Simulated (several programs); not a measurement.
**Many methods on one cell: BaCuSF (P4/nmm)**

An 8-atom cell of BaCuSF (P4/nmm) from a materials database, relaxed with r2SCAN in the unnamed code, was computed with several methods. Space group P4/nmm (No. 129), tetragonal; conventional cell a = 4.092 Å, c = 9.070 Å, 18.99 Å³ an atom. Around Ba lie 4 F at 2.61 Å and 4 S at 3.31 Å; around Cu lie 4 S at 2.42 Å; around S lie 4 Cu at 2.42 Å and 4 Ba at 3.31 Å; around F lie 4 Ba at 2.61 Å. No spin polarisation and no zero-point or thermal motion.

```
Ba Cu S F
1.0
     4.09219    0.00000    0.00000
     0.00000    4.09219    0.00000
     0.00000    0.00000    9.07027
Ba Cu S F
2 2 2 2
Cartesian
  0.0000 2.0461 7.4460
  2.0461 0.0000 1.6242
  2.0461 2.0461 4.5351
  0.0000 0.0000 4.5351
  0.0000 2.0461 3.2356
  2.0461 0.0000 5.8347
  2.0461 2.0461 0.0000
  0.0000 0.0000 0.0000
```

Gaps and times are for a single point on this cell; volume and bulk modulus come from each method's own relaxation or energy curve at fixed shape, which is too stiff where a cell has free coordinates or axes. Times are rough, from shared hosts (Arm Neoverse V1; Intel Xeon Platinum 8559C). A dagger marks a closed or tiny gap in a crystal that DFT finds insulating: a failure of the method or a wrong SCF state. A double dagger marks a value from a curve with shape and coordinates held. PM6 (MOPAC), PM7 (MOPAC), GFN2-xTB (tblite) treat a cluster of cells at its zone centre, which samples few k points: where these miss a band edge, the gap comes out too large for that reason alone. Gaps from k meshes are read at a limited set of points (mesh, symmetry points, PBE's band edges), so each method's own least gap may be somewhat smaller. xTB and the PM methods were fitted mostly to molecules, and can miss a solid's gap by electronvolts. Minimal bases can be far off for gaps. Times of the plane-wave rungs are withheld (a dash), since they come from other jobs, hosts and meshes; the meshes of hybrids and Hartree-Fock don't converge their gaps to the digits shown. GLLB-SC's gap includes the derivative discontinuity. d marks a direct gap, i an indirect one (no mark: not told apart), a dash a value that wasn't computed or didn't pass its checks.

```csv
method,kind,gap (eV),own volume (Å³/atom),bulk modulus (GPa),atoms computed,processor time
"light PBE (260 eV, its own mesh)",light plane-wave,1.70 d,–,–,8,2.8 s
GFN2-xTB (tblite),tight binding,0.00†,–,–,cluster,–
PM7 (MOPAC),semi-empirical,3.80,–,–,cluster,–
PBE,semilocal,1.59 d,19.34,66‡,8,–
PM6 (MOPAC),semi-empirical,4.01,–,–,cluster,–
PBE/SZV (CP2K),small basis,0.00†,–,–,8,–
r2SCAN,semilocal,1.86 d,18.99,73‡,8,–
GLLB-SC (GPAW),model potential,3.20,–,–,8,–
PBE/DZVP (CP2K),small basis,1.79 d,19.82‡,63‡,8,–
PBE+SOC,semilocal,1.57 d,–,–,8,–
PBE0,hybrid,3.49 d,–,–,8,–
HSE06,hybrid,2.77 d,–,–,8,–
```

Against HSE06 (2.77 eV) and with closed or daggered gaps left aside, the nearest gap at the points sampled is that of GLLB-SC (GPAW) (+0.43 eV) and the farthest that of PM6 (MOPAC) (+1.24 eV). HSE06 is only a yardstick of convenience, and nearness to it can be luck.

Volumes against r2SCAN's: PBE +1.9 %.

Runs without a result: GFN1-xTB (tblite) (single point).

Only the rows marked +SOC include spin-orbit coupling.
